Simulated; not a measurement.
## HfSiSe: frozen-core PAW against all-electron methods

```xyz
6
Lattice="3.6300 0.0000 0.0000 0.0000 3.6300 0.0000 0.0000 0.0000 8.3200" Properties=species:S:1:pos:R:3 pbc="T T T"
Hf    0.0000    1.8150    2.1549
Hf    1.8150    0.0000    6.1651
Si    0.0000    0.0000    0.0000
Si    1.8150    1.8150    0.0000
Se    0.0000    1.8150    5.1168
Se    1.8150    0.0000    3.2032
```

Atoms are numbered in the order listed.

The cell is COD entry 1538433, as deposited and not checked against the literature; nothing was relaxed.

No spin–orbit coupling, which matters for the heavy atoms here.

All numbers are computed: DFT, PBE, PAW with the program's default frozen-core files, scalar-relativistic; DFT, PBE, all-electron PAW with datasets made for the crystal, scalar-relativistic; DFT, PBE, all-electron LAPW, scalar-relativistic.

For PAW: a Γ-centred 7×7×3 k mesh, Fermi–Dirac smearing of 0.03 eV, cutoff 420 eV, no spin polarisation. The crystal-made all-electron datasets (AE datasets) take a cutoff of 380 eV at this cell. LAPW targets a basis error of 0.5 meV/atom. The runs share mesh, smearing and spin set-up. Plane-wave (PAW) pressures include the program's estimate of the Pulay term.

Stress and pressure are positive in compression.

Levels count from the Fermi level.

```csv
quantity,PAW,AE datasets,LAPW
pressure (GPa),-0.89,-0.87,-0.87
stress xx (GPa),-0.48,-0.46,-0.46
stress zz (GPa),-1.70,-1.69,-1.69
"force on Hf1, z (eV/Å)",-0.372,-0.373,-0.373
"force on Se5, z (eV/Å)",0.370,0.368,0.368
highest filled level at X (eV),-0.732,-0.732,-0.732
lowest empty level at X (eV),0.562,0.562,0.562
highest filled level at Z (eV),-1.669,-1.669,-1.669
lowest empty level at Z (eV),0.592,0.592,0.592
highest filled level at A (eV),-2.279,-2.280,-2.280
lowest empty level at A (eV),0.647,0.647,0.647
```

PAW's pressure differs from the LAPW value by about 0.01 GPa or less.

Cost: 3 timed runs behind this (inputs of 6 atoms) needed 48 s to 2.5 min of wall time each, on 2 threads (processor not recorded). The program was a development build.
